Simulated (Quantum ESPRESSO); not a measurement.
# ScS (Fm-3m) in Quantum ESPRESSO: reference runs

Aim: a first look at ScS with PBE, on the cell as given and on a disturbed one, then over a range of volumes.

All numbers are computed with Quantum ESPRESSO 7.5; they aren't measurements. Logs are shortened: lines on timing, memory, paths and dates and some standing lists are left out, and cuts for length are marked.

## 1. Starting point

The structure is cubic, space group Fm-3m (No. 225). The conventional cell has a = 5.166 Å, b = 5.166 Å, c = 5.166 Å, α = 90.00°, β = 90.00°, γ = 90.00°. Sc (site symmetry m-3m) is surrounded by 6 S at 2.58 Å. S (site symmetry m-3m) is surrounded by 6 Sc at 2.58 Å.

## 2. Single point, PBE

Contents of pw.in:

```
&CONTROL
  calculation = 'scf'
  prefix = 'pwscf'
  outdir = './tmp'
  pseudo_dir = './pseudo'
  tprnfor = .true.
  tstress = .true.
  disk_io = 'nowf'
/
&SYSTEM
  ibrav = 0
  nat = 2
  ntyp = 2
  ecutwfc = 60
  ecutrho = 440
  nbnd = 15
  occupations = 'smearing'
  smearing = 'fd'
  degauss = 0.00367493
/
&ELECTRONS
  conv_thr = 4d-10
  electron_maxstep = 120
  mixing_beta = 0.5
/
ATOMIC_SPECIES
Sc    44.9559 Sc_ONCV_PBE-1.0.oncvpsp.upf
S     32.0600 s_pbe_v1.4.uspp.F.UPF
CELL_PARAMETERS angstrom
   0.0000000000    2.5830000000    2.5830000000
   2.5830000000    0.0000000000    2.5830000000
   2.5830000000    2.5830000000    0.0000000000
ATOMIC_POSITIONS crystal
Sc     0.5000000000    0.5000000000    0.5000000000
S      0.0000000000    0.0000000000    0.0000000000
K_POINTS automatic
9 9 9 0 0 0
```

Potentials or basis: SSSP 1.3 efficiency PBE.

Run with:

```bash
OMP_NUM_THREADS=1 pw.x -in pw.in > pw.out
```

pw.out:

```text
This program is part of the open-source Quantum ESPRESSO suite
     for quantum simulation of materials; please cite
[... 9 lines left out ...]
     --------------------
     sticks:   dense  smooth     PW     G-vecs:    dense   smooth      PW
     Sum        1429     793    241                36085    14553    2445

     Using Slab Decomposition

     bravais-lattice index     =            0
     lattice parameter (alat)  =       6.9030  a.u.
     unit-cell volume          =     232.5947 (a.u.)^3
     number of atoms/cell      =            2
     number of atomic types    =            2
     number of electrons       =        17.00
     number of Kohn-Sham states=           15
     kinetic-energy cutoff     =      60.0000  Ry
     charge density cutoff     =     440.0000  Ry
     scf convergence threshold =      4.0E-10
     mixing beta               =       0.5000
     number of iterations used =            8  plain     mixing
     Exchange-correlation=  SLA  PW   PBX  PBC
                           (   1   4   3   4   0   0   0)

     celldm(1)=   6.903006  celldm(2)=   0.000000  celldm(3)=   0.000000
     celldm(4)=   0.000000  celldm(5)=   0.000000  celldm(6)=   0.000000

     crystal axes: (cart. coord. in units of alat)
               a(1) = (   0.000000   0.707107   0.707107 )
               a(2) = (   0.707107   0.000000   0.707107 )
               a(3) = (   0.707107   0.707107   0.000000 )

     reciprocal axes: (cart. coord. in units 2 pi/alat)
               b(1) = ( -0.707107  0.707107  0.707107 )
               b(2) = (  0.707107 -0.707107  0.707107 )
               b(3) = (  0.707107  0.707107 -0.707107 )

     PseudoPot. # 1 for Sc read from file:
     Sc_ONCV_PBE-1.0.oncvpsp.upf
     Pseudo is Norm-conserving, Zval = 11.0
     Generated using ONCVPSP code by D. R. Hamann
     Using radial grid of 1662 points,  6 beta functions with:
                l(1) =   0
                l(2) =   0
                l(3) =   1
                l(4) =   1
                l(5) =   2
                l(6) =   2

     PseudoPot. # 2 for S  read from file:
     s_pbe_v1.4.uspp.F.UPF
     Pseudo is Ultrasoft + core correction, Zval =  6.0
     Generated by new atomic code, or converted to UPF format
     Using radial grid of  907 points,  6 beta functions with:
                l(1) =   0
                l(2) =   0
                l(3) =   1
                l(4) =   1
                l(5) =   2
                l(6) =   2
     Q(r) pseudized with  8 coefficients,  rinner =    1.300   1.300   1.300
                                                       1.300   1.300

     atomic species   valence    mass     pseudopotential
     Sc               11.00    44.95590     Sc( 1.00)
     S                 6.00    32.06000     S ( 1.00)

     48 Sym. Ops., with inversion, found

   Cartesian axes

     site n.     atom                  positions (alat units)
         1        Sc     tau(   1) = (   0.7071068   0.7071068   0.7071068  )
         2        S      tau(   2) = (   0.0000000   0.0000000   0.0000000  )

     number of k points=    35  Fermi-Dirac smearing, width (Ry)=  0.0037
                       cart. coord. in units 2pi/alat
        k(    1) = (   0.0000000   0.0000000   0.0000000), wk =   0.0027435
        k(    2) = (   0.0785674   0.0785674  -0.0785674), wk =   0.0219479
        k(    3) = (   0.1571348   0.1571348  -0.1571348), wk =   0.0219479
        k(    4) = (   0.2357023   0.2357023  -0.2357023), wk =   0.0219479
        k(    5) = (   0.3142697   0.3142697  -0.3142697), wk =   0.0219479
        k(    6) = (   0.1571348   0.0000000  -0.0000000), wk =   0.0164609
[... 27 lines left out ...]
        k(   34) = (  -0.0000000  -0.4714045   0.6285394), wk =   0.0658436
        k(   35) = (  -0.0785674  -0.3928371   0.7071068), wk =   0.0658436

     Dense  grid:    36085 G-vectors     FFT dimensions: (  48,  48,  48)

     Smooth grid:    14553 G-vectors     FFT dimensions: (  36,  36,  36)

     Initial potential from superposition of free atoms

     starting charge      16.9973, renormalised to      17.0000
     Starting wfcs are   14 randomized atomic wfcs +    1 random wfcs

     Self-consistent Calculation

     iteration #  1     ecut=    60.00 Ry     beta= 0.50
     Davidson diagonalization with overlap
     ethr =  1.00E-02,  avg # of iterations =  3.9

     Threshold (ethr) on eigenvalues was too large:
     Diagonalizing with lowered threshold

     Davidson diagonalization with overlap
     ethr =  2.55E-04,  avg # of iterations =  3.3

     total energy              =    -116.22547931 Ry
     estimated scf accuracy    <       0.04742417 Ry

     iteration #  2     ecut=    60.00 Ry     beta= 0.50
     Davidson diagonalization with overlap
     ethr =  2.79E-04,  avg # of iterations =  2.1

     total energy              =    -116.23826888 Ry
     estimated scf accuracy    <       0.00737526 Ry

     iteration #  3     ecut=    60.00 Ry     beta= 0.50
     Davidson diagonalization with overlap
     ethr =  4.34E-05,  avg # of iterations =  2.1

     total energy              =    -116.23971390 Ry
     estimated scf accuracy    <       0.00060673 Ry

     iteration #  4     ecut=    60.00 Ry     beta= 0.50
     Davidson diagonalization with overlap
     ethr =  3.57E-06,  avg # of iterations =  4.6

     total energy              =    -116.23974521 Ry
     estimated scf accuracy    <       0.00002863 Ry

     iteration #  5     ecut=    60.00 Ry     beta= 0.50
     Davidson diagonalization with overlap
     ethr =  1.68E-07,  avg # of iterations =  2.5

     total energy              =    -116.23975523 Ry
     estimated scf accuracy    <       0.00000044 Ry

     iteration #  6     ecut=    60.00 Ry     beta= 0.50
     Davidson diagonalization with overlap
     ethr =  2.58E-09,  avg # of iterations =  4.2

     total energy              =    -116.23975563 Ry
     estimated scf accuracy    <       0.00000014 Ry

     iteration #  7     ecut=    60.00 Ry     beta= 0.50
     Davidson diagonalization with overlap
     ethr =  8.16E-10,  avg # of iterations =  2.6

     total energy              =    -116.23975567 Ry
     estimated scf accuracy    <       0.00000001 Ry

     iteration #  8     ecut=    60.00 Ry     beta= 0.50
     Davidson diagonalization with overlap
     ethr =  6.79E-11,  avg # of iterations =  1.9

     End of self-consistent calculation

          k = 0.0000 0.0000 0.0000 (  1837 PWs)   bands (ev):

   -37.7214 -16.3165 -16.3165 -16.3165  -2.9803   9.6373   9.6373   9.6373
    12.3108  12.3108  12.3108  12.8138  12.8138  15.2992  21.3210

          k = 0.0786 0.0786-0.0786 (  1835 PWs)   bands (ev):

   -37.7193 -16.3402 -16.3186 -16.3186  -2.8418   8.8231   9.2286   9.2286
    12.5245  12.5245  12.5428  13.3765  13.3765  15.9469  21.0602

          k = 0.1571 0.1571-0.1571 (  1832 PWs)   bands (ev):

   -37.7142 -16.3993 -16.3238 -16.3238  -2.4655   7.3434   8.5194   8.5194
    12.8851  13.0277  13.0277  14.6162  14.6162  17.0503  20.4437

          k = 0.2357 0.2357-0.2357 (  1853 PWs)   bands (ev):

   -37.7084 -16.4653 -16.3298 -16.3298  -1.9771   6.0045   7.9477   7.9477
    13.4094  13.7167  13.7167  15.9585  15.9585  16.7216  20.2036

          k = 0.3143 0.3143-0.3143 (  1823 PWs)   bands (ev):

   -37.7045 -16.5077 -16.3336 -16.3336  -1.6056   5.1927   7.6428   7.6428
    14.2502  14.3054  14.3054  15.4728  17.0347  17.0347  18.9219

          k = 0.1571 0.0000-0.0000 (  1848 PWs)   bands (ev):

   -37.7187 -16.3387 -16.3237 -16.3237  -2.8018   8.4455   9.3008   9.3008
    12.0230  12.9067  12.9400  12.9400  13.6687  16.3128  21.1993

          k = 0.2357 0.0786-0.0786 (  1826 PWs)   bands (ev):

   -37.7146 -16.3819 -16.3313 -16.3275  -2.5222   7.4580   8.6683   8.8222
    12.0819  13.1664  13.4282  13.8300  14.5418  17.4858  20.6734

          k = 0.3143 0.1571-0.1571 (  1842 PWs)   bands (ev):

   -37.7090 -16.4425 -16.3378 -16.3343  -2.0942   6.3691   7.9432   8.2310
    12.5456  13.8039  13.9633  14.8980  15.7571  17.6604  20.1110

          k = 0.3928 0.2357-0.2357 (  1825 PWs)   bands (ev):

   -37.7045 -16.4900 -16.3429 -16.3401  -1.6974   5.5175   7.5389   7.8010
    13.2681  14.3811  14.5362  15.9199  15.9255  17.4062  18.9254

          k =-0.2357-0.3928 0.3928 (  1835 PWs)   bands (ev):

   -37.7032 -16.5032 -16.3492 -16.3373  -1.5672   5.2627   7.4746   7.6294
    14.0049  14.3296  14.4730  15.6923  16.6810  16.9285  19.0914

          k =-0.1571-0.3143 0.3143 (  1831 PWs)   bands (ev):

   -37.7058 -16.4768 -16.3498 -16.3305  -1.8008   5.7364   7.7269   7.7425
    13.5354  13.7439  14.4499  15.3944  16.5463  17.0244  19.7849

          k =-0.0786-0.2357 0.2357 (  1840 PWs)   bands (ev):

   -37.7109 -16.4232 -16.3435 -16.3230  -2.2322   6.7402   8.1226   8.2569
    13.0751  13.0828  13.7838  14.3346  15.8801  17.3768  20.2532

          k =-0.0000-0.1571 0.1571 (  1839 PWs)   bands (ev):

   -37.7163 -16.3689 -16.3313 -16.3183  -2.6301   7.9175   8.6913   8.9196
    12.6236  12.7750  13.0744  13.4787  14.4990  16.8228  20.7095

          k = 0.3143 0.0000-0.0000 (  1820 PWs)   bands (ev):

   -37.7119 -16.3901 -16.3420 -16.3420  -2.3847   6.9564   8.8109   8.8109
    11.3946  13.1513  14.0868  14.0868  14.5196  18.7686  20.5109

          k = 0.3928 0.0786-0.0786 (  1828 PWs)   bands (ev):
[... 56 lines left out ...]
   -37.7103 -16.4146 -16.3507 -16.3309  -2.2349   6.7327   8.2783   8.3498
    12.1665  13.5360  13.9441  14.2269  15.4520  18.2737  20.2138

          k = 0.3928 0.2357-0.0786 (  1827 PWs)   bands (ev):

   -37.7054 -16.4549 -16.3657 -16.3381  -1.8775   6.0688   7.6678   7.9189
    12.6740  14.0574  14.4879  14.7650  16.2251  18.0312  19.2422

          k =-0.2357-0.3928 0.5500 (  1818 PWs)   bands (ev):

   -37.7022 -16.4823 -16.3714 -16.3455  -1.6208   5.6379   7.3005   7.6870
    13.3817  14.2272  14.5911  15.4821  16.1706  17.4807  19.2389

          k = 0.4714 0.1571-0.0000 (  1832 PWs)   bands (ev):

   -37.7035 -16.4480 -16.3728 -16.3562  -1.8945   6.1765   7.9678   8.0409
    11.6793  13.8862  14.7649  14.7750  15.7786  17.8116  19.6610

          k =-0.1571-0.4714 0.6285 (  1829 PWs)   bands (ev):

   -37.7006 -16.4585 -16.3918 -16.3631  -1.6986   6.1312   7.2799   7.7807
    12.3642  14.4238  14.5623  14.9037  15.7492  18.0059  19.3804

          k =-0.0786-0.3928 0.5500 (  1815 PWs)   bands (ev):

   -37.6999 -16.4556 -16.4080 -16.3597  -1.6119   6.1324   6.9332   7.6390
    13.2548  13.8616  14.7446  15.1100  15.5446  18.3737  19.6645

          k =-0.0000-0.3143 0.4714 (  1827 PWs)   bands (ev):

   -37.7018 -16.4552 -16.3982 -16.3484  -1.6835   6.0128   7.2300   7.6538
    13.2368  14.1851  14.4575  14.6443  16.3147  18.2079  19.5563

          k =-0.0786-0.5500 0.7071 (  1825 PWs)   bands (ev):

   -37.6992 -16.4601 -16.3872 -16.3782  -1.7634   6.2773   7.7946   7.8708
    11.4099  14.0927  14.7224  14.9390  15.4413  16.9259  20.7653

          k =-0.0000-0.4714 0.6285 (  1815 PWs)   bands (ev):

   -37.6987 -16.4460 -16.4132 -16.3744  -1.6704   6.5089   6.9798   7.7078
    12.2505  14.3767  14.6250  14.9149  15.1018  18.0359  20.3881

          k =-0.0786-0.3928 0.7071 (  1816 PWs)   bands (ev):

   -37.6989 -16.4392 -16.4147 -16.3787  -1.6386   6.5057   7.0178   7.3677
    13.0555  13.7981  14.5991  14.9298  15.1912  19.2888  19.7935

     the Fermi energy is    12.6278 ev

!    total energy              =    -116.23975568 Ry
     estimated scf accuracy    <          6.8E-11 Ry
     smearing contrib. (-TS)   =      -0.00062381 Ry
     internal energy E=F+TS    =    -116.23913186 Ry

     The total energy is F=E-TS. E is the sum of the following terms:
     one-electron contribution =     -27.36503259 Ry
     hartree contribution      =      20.19117184 Ry
     xc contribution           =     -20.59576489 Ry
     ewald contribution        =     -88.46950622 Ry

     convergence has been achieved in   8 iterations

     Forces acting on atoms (cartesian axes, Ry/au):

     atom    1 type  1   force =     0.00000000    0.00000000    0.00000000
     atom    2 type  2   force =     0.00000000    0.00000000    0.00000000

     Total force =     0.000000     Total SCF correction =     0.000000

     Computing stress (Cartesian axis) and pressure

          total   stress  (Ry/bohr**3)                   (kbar)     P=       32.55
   0.00022126   0.00000000  -0.00000000           32.55        0.00       -0.00
   0.00000000   0.00022126  -0.00000000            0.00       32.55       -0.00
  -0.00000000  -0.00000000   0.00022126           -0.00       -0.00       32.55

=------------------------------------------------------------------------------=
   JOB DONE.
=------------------------------------------------------------------------------=
```

Run time: 15 s. Hardware: 1 thread of Arm Neoverse V2, shared host; peak memory 0.17 GiB.

Results:

- Free energy: -1581.5224 eV
- Pressure: 3.3 GPa
- Band gap on the k mesh: none (metal or under the smearing width)

## 3. Single point, PBE (atoms moved at random, drawn with an rms of 0.05 Å)

pw.in: that of step 2 with these lines changed.

```diff
@@ -33,4 +33,4 @@
 ATOMIC_POSITIONS crystal
-Sc     0.5000000000    0.5000000000    0.5000000000
-S      0.0000000000    0.0000000000    0.0000000000
+Sc     0.4977800000    0.5023310000    0.5150290000
+S     -0.0024140000    0.0067770000   -0.0065100000
 K_POINTS automatic
```

Potentials or basis: SSSP 1.3 efficiency PBE.

Run with:

```bash
OMP_NUM_THREADS=1 pw.x -in pw.in > pw.out
```

Run time: 2.2 min. Hardware: 1 thread of Arm Neoverse V2, shared host; peak memory 0.3 GiB.

It converged, with:

| Property | Result |
| --- | --- |
| Free energy | -1581.5037 eV |
| Pressure | 3.5 GPa |
| Largest force | 0.520 eV/Å |
| Band gap on the k mesh | none (metal or under the smearing width) |

Forces in eV/Å, atoms in the order of the input:
```
Sc  -0.317 -0.405  0.078
S    0.317  0.405 -0.078
```

Stress tensor (GPa, compression positive):
```
 3.59 -0.07  0.02
-0.07  3.83  0.02
 0.02  0.02  3.22
```

Levels at points of the mesh, in eV from the Fermi level:
```
           k point  band 5  band 6  band 7  band 8  band 9  band 10  band 11  band 12
(0.00, 0.00, 0.00)  -15.60   -3.02   -3.01   -3.01   -0.31    -0.28    -0.26     0.22
```

## 4. Single point, PBE, 16.20 Å³/atom

pw.in: that of step 3 with these lines changed.

```diff
@@ -29,8 +29,8 @@
 CELL_PARAMETERS angstrom
-   0.0000000000    2.5830000000    2.5830000000
-   2.5830000000    0.0000000000    2.5830000000
-   2.5830000000    2.5830000000    0.0000000000
+   0.0000000000    2.5302709188    2.5302709188
+   2.5302709188    0.0000000000    2.5302709188
+   2.5302709188    2.5302709188    0.0000000000
 ATOMIC_POSITIONS crystal
-Sc     0.4977800000    0.5023310000    0.5150290000
-S     -0.0024140000    0.0067770000   -0.0065100000
+Sc     0.5000000000    0.5000000000    0.5000000000
+S      0.0000000000    0.0000000000    0.0000000000
 K_POINTS automatic
```

Run with:

```bash
OMP_NUM_THREADS=1 pw.x -in pw.in > pw.out
```

Run time: 15 s. Hardware: 1 thread of Arm Neoverse V2, shared host; peak memory 0.16 GiB.

It converged, with:

```
Free energy            : -1581.4317 eV
Pressure               : 11.2 GPa
Band gap on the k mesh : none (metal or under the smearing width)
```

## 5. Single point, PBE, 16.54 Å³/atom

pw.in: that of step 4 with these lines changed.

```diff
@@ -29,5 +29,5 @@
 CELL_PARAMETERS angstrom
-   0.0000000000    2.5302709188    2.5302709188
-   2.5302709188    0.0000000000    2.5302709188
-   2.5302709188    2.5302709188    0.0000000000
+   0.0000000000    2.5480903152    2.5480903152
+   2.5480903152    0.0000000000    2.5480903152
+   2.5480903152    2.5480903152    0.0000000000
 ATOMIC_POSITIONS crystal
```

Run with:

```bash
OMP_NUM_THREADS=1 pw.x -in pw.in > pw.out
```

Wall time 15 s (1 thread of Arm Neoverse V2, shared host); peak memory 0.16 GiB.

The run converged. Its results:

* Free energy: -1581.4735 eV
* Pressure: 8.3 GPa
* Band gap on the k mesh: none (metal or under the smearing width)

## 6. Single point, PBE, 16.89 Å³/atom

pw.in: that of step 5 with these lines changed.

```diff
@@ -29,5 +29,5 @@
 CELL_PARAMETERS angstrom
-   0.0000000000    2.5480903152    2.5480903152
-   2.5480903152    0.0000000000    2.5480903152
-   2.5480903152    2.5480903152    0.0000000000
+   0.0000000000    2.5656639072    2.5656639072
+   2.5656639072    0.0000000000    2.5656639072
+   2.5656639072    2.5656639072    0.0000000000
 ATOMIC_POSITIONS crystal
```

Potentials or basis: SSSP 1.3 efficiency PBE.

Run with:

```bash
OMP_NUM_THREADS=1 pw.x -in pw.in > pw.out
```

Run time: 15 s. Hardware: 1 thread of Arm Neoverse V2, shared host; peak memory 0.16 GiB.

The run converged. Its results:

```
Free energy            : -1581.5034 eV
Pressure               : 5.6 GPa
Band gap on the k mesh : none (metal or under the smearing width)
```

## 7. Single point, PBE, 17.23 Å³/atom

pw.in: that of step 6 with these lines changed.

```diff
@@ -29,5 +29,5 @@
 CELL_PARAMETERS angstrom
-   0.0000000000    2.5656639072    2.5656639072
-   2.5656639072    0.0000000000    2.5656639072
-   2.5656639072    2.5656639072    0.0000000000
+   0.0000000000    2.5830000000    2.5830000000
+   2.5830000000    0.0000000000    2.5830000000
+   2.5830000000    2.5830000000    0.0000000000
 ATOMIC_POSITIONS crystal
```

Run with:

```bash
OMP_NUM_THREADS=1 pw.x -in pw.in > pw.out
```

Run time: 16 s. Hardware: 1 thread of Arm Neoverse V2, shared host; peak memory 0.17 GiB.

The run converged. Its results:

* Free energy: -1581.5224 eV
* Pressure: 3.3 GPa
* Band gap on the k mesh: none (metal or under the smearing width)

## 8. Single point, PBE, 17.58 Å³/atom

pw.in: that of step 7 with these lines changed.

```diff
@@ -29,5 +29,5 @@
 CELL_PARAMETERS angstrom
-   0.0000000000    2.5830000000    2.5830000000
-   2.5830000000    0.0000000000    2.5830000000
-   2.5830000000    2.5830000000    0.0000000000
+   0.0000000000    2.6001064588    2.6001064588
+   2.6001064588    0.0000000000    2.6001064588
+   2.6001064588    2.6001064588    0.0000000000
 ATOMIC_POSITIONS crystal
```

Run with:

```bash
OMP_NUM_THREADS=1 pw.x -in pw.in > pw.out
```

Run time: 16 s. Hardware: 1 thread of Arm Neoverse V2, shared host; peak memory 0.17 GiB.

The run converged. Its results:

```
Free energy            : -1581.5317 eV
Pressure               : 1.1 GPa
Band gap on the k mesh : none (metal or under the smearing width)
```

## 9. Single point, PBE, 17.92 Å³/atom

pw.in: that of step 8 with these lines changed.

```diff
@@ -29,5 +29,5 @@
 CELL_PARAMETERS angstrom
-   0.0000000000    2.6001064588    2.6001064588
-   2.6001064588    0.0000000000    2.6001064588
-   2.6001064588    2.6001064588    0.0000000000
+   0.0000000000    2.6169907401    2.6169907401
+   2.6169907401    0.0000000000    2.6169907401
+   2.6169907401    2.6169907401    0.0000000000
 ATOMIC_POSITIONS crystal
```

Potentials or basis: SSSP 1.3 efficiency PBE.

Run with:

```bash
OMP_NUM_THREADS=1 pw.x -in pw.in > pw.out
```

It took 17 s on 1 thread of Arm Neoverse V2, shared host; peak memory 0.17 GiB.

Results (log left out):

```yaml
Free_energy: -1581.5322 eV
Pressure: -0.8 GPa
Band_gap_on_the_k_mesh: none (metal or under the smearing width)
```

[end of part 1 of 2]
